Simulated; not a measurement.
Input and command of a calculation (plane waves; scalar-relativistic PAW potentials unless the input names others):

```yaml
crystal:
  lattice:
    - [2.9899315355, 0.0, 0.0]
    - [0.0, 2.9899315355, 0.0]
    - [0.0, 0.0, 3.3686561966]
  atoms:
    - { symbol: Nb, position: [0.0, 0.0, 0.0] }
    - { symbol: Rh, position: [0.5, 0.5, 0.5] }
basis:
  ecutwfc: 420
kpoints:
  mp_grid: { grid: [14, 14, 12] }
hamiltonian:
  xc: pbe
scf:
  occupations: { method: fermi_dirac, width: 2.0 }
  max_iter: 60
output:
  forces: true
  eigenvalues: true
  stress: true
```

```bash
dft run input.yaml --threads 1 --pin off --max-ram 1331MiB --backend cpu --events-out ev --progress --plain --runs-dir out
```

Abridged log:
```
band count auto-derived: 34 (N_el = 30.0; filled up to band 15; 19 by the electrons, moments and atoms)
Pseudopotentials: kind: paw
Pseudopotential: Nb, paw, valence charge 13, recommended cutoff 420 eV (normal)
Pseudopotential: Rh, paw, valence charge 17, recommended cutoff 420 eV (normal)
Functional definition: PBE
Crystal: 2 atoms, lattice volume = 30.115 Å³
Basis set: ecut = 420 eV, 575 PW (Γ), exchange–correlation on 40×40×48 points (8 copies of the dense FFT grid, shifted against one another)
Bands: 34, of which v1, the nominal top of the filled ones, is band 15 counted from 1 (14 counted from 0)
Symmetry: 16 space group operations
Space group: P4/mmm (ITA 123), of the structure as read, at distance tolerance 3.1e-5 Å
k-points: 252 of 2352
Initial density: superposition of atomic densities (neutral atoms: chi_scale 0, normalization atom), corrected by the library's trained network
Initial wavefunctions: pseudopotential atomic-orbital guess
Functional: x = pbe(κ = 0.804, μ = 0.21951497), c = pbe(β = 0.06672455)
SCF iter   1: F=—  HF=-10967.793837 eV  |F-HF|=—  |Δ(HF+E_count)|=         —  Δρ=7.37e-2  dr2=3.29e0  ethr=1.77e-3  ⟨swp⟩=5.7  Hψ=34782  notcnv=0
SCF iter   2: F=—  HF=-10967.599540 eV  |F-HF|=—  |Δ(HF+E_count)|=   1.94e-1  Δρ=5.98e-2  dr2=2.20e0  ethr=1.77e-3  ⟨swp⟩=1.0  Hψ=10584  notcnv=0
SCF iter   3: F=—  HF=-10967.268701 eV  |F-HF|=—  |Δ(HF+E_count)|=   3.31e-1  Δρ=1.41e-2  dr2=1.18e-1  ethr=1.77e-3  ⟨swp⟩=1.0  Hψ=8568  notcnv=0
SCF iter   4: F=—  HF=-10967.244503 eV  |F-HF|=—  |Δ(HF+E_count)|=   2.42e-2  Δρ=2.61e-3  dr2=2.08e-3  ethr=3.92e-4  ⟨swp⟩=1.0  Hψ=10496  notcnv=0
SCF iter   5: F=—  HF=-10967.244736 eV  |F-HF|=—  |Δ(HF+E_count)|=   2.34e-4  Δρ=4.18e-4  dr2=5.70e-5  ethr=6.93e-6  ⟨swp⟩=1.0  Hψ=8587  notcnv=0
SCF iter   6: F=—  HF=-10967.244721 eV  |F-HF|=—  |Δ(HF+E_count)|=   1.54e-5  Δρ=5.84e-5  dr2=1.00e-6  ethr=1.90e-7  ⟨swp⟩=1.3  Hψ=8681  notcnv=0
SCF iter   7: F=-10967.244721 eV  HF=-10967.244721 eV  |F-HF|=1.41e-8  |Δ(HF+E_count)|=   7.43e-9  Δρ=1.06e-5  dr2=2.60e-8  ethr=3.33e-10  ⟨swp⟩=6.5  Hψ=37992  notcnv=0
SCF 1 converged in 7 iterations: F = -10967.244721 eV  dr2 = 2.60e-8
SCF converged after 7 iterations
Free energy (F): -10967.244721 eV
Harris-Foulkes:  -10967.244721 eV  (|F-HF|=1.41e-8)
Internal energy: -10946.595736 eV  (E = F + TS)
E sigma→0 (E₀):  -10956.920228 eV
Entropy (-TS):   -20.648985 eV (-10324.492 meV/atom)
Fermi energy:    21.949610 eV
--- Forces (eV/Å), atoms counted from 1 ---
  atom   1  Nb     0.00000000     0.00000000     0.00000000
  atom   2  Rh     0.00000000     0.00000000     0.00000000
--- Stress (GPa, compression-positive) ---
       71.131666       0.000000       0.000000
        0.000000      71.131666       0.000000
        0.000000       0.000000      73.394028
  P = ⅓ Tr σ = 71.8858 GPa (718.858 kbar)
```

Task: What is wrong with this input?

Result: The fault is a smearing of electronvolts (scf.occupations: {"method": "gaussian", "width": 0.1} → {"method": "fermi_dirac", "width": 2.0}, the first being the value of the sound run). Setting it back cures it. The run converged all the same, with an energy at zero smearing 659 meV/atom below the reference's, pressure 71.89 GPa, largest force 0.000 eV/Å, no gap on the mesh, so convergence alone doesn't show that an input is right. A reference run from the same start on usual settings converged with pressure 17.62 GPa, largest force 0.000 eV/Å, no gap on the mesh.

Timing: of two timed runs behind this (inputs of 2 atoms), the shorter took 19 s of wall time and the longer 22 s, on one thread (processor not recorded). Among them: PBE single point, 19 s. The program was a development build.
